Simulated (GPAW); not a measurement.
Runs of GPAW 26.7.0 on P. Symmetry: Cmce, No. 64, orthorhombic system. The conventional cell has a = 3.295 Å, b = 10.930 Å, c = 4.544 Å, α = 90.00°, β = 90.00°, γ = 90.00°. P (site symmetry m) is surrounded by 3 P at 2.20 to 2.25 Å. 

```tsv
task	level	potentials or basis	cell	cutoff (eV)	optimizer	fmax	max steps	band path	band points	grid spacing	gap on the mesh (eV)	pressure (GPa)	relaxed volume (Å³/atom)	largest force (eV/Å)
relaxation of cell and atoms	SCAN+D3(BJ)	GPAW PAW data sets (gpaw-data 1.2.1), pw	relaxed	600	BFGS	0.02 eV/Å	60	-	-	-	0.50	-0.1	19.44	0.01
relaxation of cell and atoms	LDA	the program's PAW data sets (release 1.2.1) made for this functional, pw	relaxed	600	BFGS	0.02 eV/Å	40	-	-	-	none	-0.1	16.78	0.02
band structure	PBE	GPAW PAW data sets (gpaw-data 1.2.1), fd	as given	-	-	-	-	GXSRAZGYX1A1TY,ZT	100	0.16 Å	-	-	-	(b)
single point	TB-mBJ	GPAW PAW data sets for LDA (gpaw-data 1.2.1), pw	as given	600	-	-	-	-	-	-	(a)	-	-	-
relaxation of cell and atoms	BLYP+D4	PAW data sets generated in the run's folder for this functional, pw	relaxed	600	FIRE	0.02 eV/Å	60	-	-	-	0.25	0.0	18.61	0.01
```

Alike in all rows: no spin polarisation; k mesh 5 × 5 × 4; smearing fermi-dirac 0.05 eV; the mesh is coarse, so values aren't converged.

Problem. Fill in the values left out.

Solution. (a) 0.91; (b) 0.37.

Caveats: some runs use coarse meshes; the real-space grid changes only in steps as the cell moves (some runs); an odd mesh through Γ misses points on the zone boundary, where band edges often lie (some runs); the PAW data sets were made with another functional, which shifts forces and pressure a little (some runs); the volume moved by over 15 % at a fixed basis, so the end points are rough (some runs); the real-space grid adds noise to forces (some runs); real-space grids are poor in so skewed a cell (some runs); a model potential gives levels but no total energy (some runs).

A gap of «none» marks a metal or a gap under the smearing width.

Not every run made on this cell is shown here.

Wall time of the runs with 4 atoms in the input: TB-mBJ single point, 91 s; BLYP+D4 cell relaxation, 6.1 min; PBE band structure, 8.7 min; LDA cell relaxation, 12 min; SCAN+D3(BJ) cell relaxation, 26 min. They ran on one thread of various AMD EPYC, Arm Neoverse and Intel Xeon processors. Each time covers all that its run computed. The hosts were shared, so the times are rough.
